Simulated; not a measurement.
## A series in volume scale on HgTe

Free energy against uniform scaling of the volume at fixed shape and fractions; periodic cell, basis, potentials, k mesh and filling as listed. The results are calculated, by an electronic-structure code.

The cell before it is scaled or strained (space group P3_121, No. 152):
```
HgTe
1.0
      4.6554     0.0000     0.0000
     -2.3277     4.0317     0.0000
      0.0000     0.0000    10.4232
Hg Te
3 3
Direct
  0.31614 0.31614 0.00000
  0.00000 0.68386 0.66667
  0.68386 0.00000 0.33333
  0.48557 0.48557 0.50000
  0.00000 0.51443 0.16667
  0.51443 0.00000 0.83333
```

Settings of every row: functional PBEsol; dispersion D3(BJ); potentials PAW; wave cutoff 500 eV; density cutoff 2000 eV; k mesh 6x6x2; k shift 0x0x0; occupations fixed; smearing width 0 eV; spin none.

Limits: no spin-orbit coupling, which can matter with elements this heavy; the cell comes from a prototype or a list of computed structures and needn't be the stable phase.

| row | volume scale | V (Å³/atom) | energy above lowest point (meV/atom) |
| --- | --- | --- | --- |
| 1 | 0.88 | 28.693 | 11.8 |
| 2 | 0.92 | 29.997 | 0 |
| 3 | 0.96 | 31.302 | 7.4 |
| 4 | 1 | 32.606 | 29.5 |
| 5 | 1.04 | 33.91 | 62.7 |
| 6 | 1.08 | 35.214 | ? |
| 7 | 1.12 | 36.519 | 152.6 |

Question: what energy above lowest point should row 6 give?

Worked fit of energy above lowest point. Take u = (V_r/V)^(2/3) − 1 with V_r = 31.954 Å³ an atom, which is twice the finite (Eulerian) strain; such expansions in the strain, on which the Birch-Murnaghan equation of state is built, carry the rest volume and the bulk modulus. The shown rows have u = 0.0744, 0.04303, 0.01384, -0.01338, -0.03883, -0.08518. Least squares give energy above lowest point = 16.85 − 816.4 × u + 9625 × u² + 5863 × u³ meV/atom; a parabola predicts inner rows, each left out in turn, worse (root mean square 0.95 against 0.029 meV/atom). All shown rows lie on it to the printed digit. Its lowest point lies at u = 0.0409, or V = 30.09 Å³ an atom, and the curvature there gives the bulk modulus at fixed shape and fractions, B = (4/9)(1 + u)² E″(u)/V = 53 GPa. Letting shape and atoms relax would as a rule lower it, by much in layered, chain or molecular crystals. The withheld row has u = -0.06271, so the fit gives 16.85 − 816.4 × (-0.06271) + 9625 × (-0.06271)² + 5863 × (-0.06271)³ = 104.5 meV/atom.

The calculation gave 104.5 meV/atom. The fit meets it to the printed digit.

Run times: 7 timed runs behind this (inputs of 6 atoms) took 12 to 14 s of wall time each (median 13 s), on one thread of Arm Neoverse V2. The hosts were shared, and the program was a development build.
